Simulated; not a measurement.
GeH4 on a (001) slab of Mg (P6_3/mmc (No. 194)), 4 planes, outer planes Mg (top) and Mg (bottom), 1 a cell of 34.3 Å², relaxed and still whole (its atoms last):

```yaml
crystal:
  lattice:
    - [6.29750, 0.00000, 0.00000]
    - [-3.14875, 5.45380, 0.00000]
    - [0.00000, 0.00000, 28.01008]
  atoms:
    - { symbol: Mg, position: [0.33333, 0.16667, 0.28561] }
    - { symbol: Mg, position: [0.33333, 0.66667, 0.28561] }
    - { symbol: Mg, position: [0.83333, 0.16667, 0.28561] }
    - { symbol: Mg, position: [0.83333, 0.66667, 0.28561] }
    - { symbol: Mg, position: [0.16667, 0.33333, 0.37584] }
    - { symbol: Mg, position: [0.16667, 0.83333, 0.37584] }
    - { symbol: Mg, position: [0.66667, 0.33333, 0.37584] }
    - { symbol: Mg, position: [0.66667, 0.83333, 0.37584] }
    - { symbol: Mg, position: [0.33345, 0.16649, 0.46568] }
    - { symbol: Mg, position: [0.33357, 0.66661, 0.46596] }
    - { symbol: Mg, position: [0.83349, 0.16647, 0.46566] }
    - { symbol: Mg, position: [0.83355, 0.66663, 0.46571] }
    - { symbol: Mg, position: [0.16650, 0.33217, 0.55663] }
    - { symbol: Mg, position: [0.16680, 0.83340, 0.55683] }
    - { symbol: Mg, position: [0.66709, 0.33291, 0.55652] }
    - { symbol: Mg, position: [0.66792, 0.83344, 0.55678] }
    - { symbol: Ge, position: [0.35169, 0.65237, 0.68435] }
    - { symbol: H, position: [0.36267, 0.64077, 0.73926] }
    - { symbol: H, position: [0.20307, 0.39178, 0.66357] }
    - { symbol: H, position: [0.61236, 0.77543, 0.66325] }
    - { symbol: H, position: [0.22906, 0.80089, 0.66949] }
```

Theory: DFT PBE+D3(BJ), scalar-relativistic, plane waves, PAW. Cutoff 420 eV; k points 4×4×1 on the computed 21-atom cell (Γ-centred); Gaussian smearing, width 0.10 eV; no spin polarisation. A dipole correction removes the field between periodic images along c.

It binds with 0.24 eV a molecule against the clean slab and the free molecule (no zero-point or thermal terms); its shortest contact is H–Mg 3.00 Å. Take first-order desorption with no barrier to adsorption, no reaction on the face and an assumed prefactor of 10^13 s⁻¹.

(1) How long does a molecule stay at 573 K?

(2) Where does its peak lie in a desorption experiment heated at 5 K/s?

(3) Is this physisorption or chemisorption?

Results:

(1) τ = ν⁻¹·exp(E/k_BT) with k_BT = 0.0494 eV: E/k_BT = 4.9, so τ ≈ 1×10^-11 s. At about one hit a site a second (10⁻⁶ mbar) the coverage is near τ × 1 s⁻¹, so a layer needs more than atmospheric pressure.

(2) The peak obeys E/(k_B·T_p²) = (ν/β)·exp(−E/k_BT_p). Solving gives T_p ≈ 94 K (E/k_BT_p = 29.5). An error of 0.1 eV in E moves it by about 39 K, and larger molecules have larger prefactors, which lowers it.

(3) The tightest contact, Ge–Mg 3.97 Å, is 1.52 times the sum of covalent radii, and deformation and lateral interaction add up to -0.02 eV; about 0.02 e cross the plane between them. This is physisorption.

Wall time of the runs, where recorded: PBE+D3(BJ) cell relaxation (2 atoms), 6.9 s; PBE+D3(BJ) single point (3 runs, 5 to 21 atoms), 3.1 to 14 s each; PBE+D3(BJ) relaxation (5 runs, 5 to 21 atoms), 13 s to 5.5 min each. They ran on 4 threads of various Arm Neoverse and Intel Xeon processors. Launch command of the longest: `dft run input.yaml --threads 4 --pin off --max-ram 12288MiB --backend cpu --events-out ev --progress --plain --runs-dir out`. Each time covers all that its run computed. The hosts were shared, and the program was a development build.
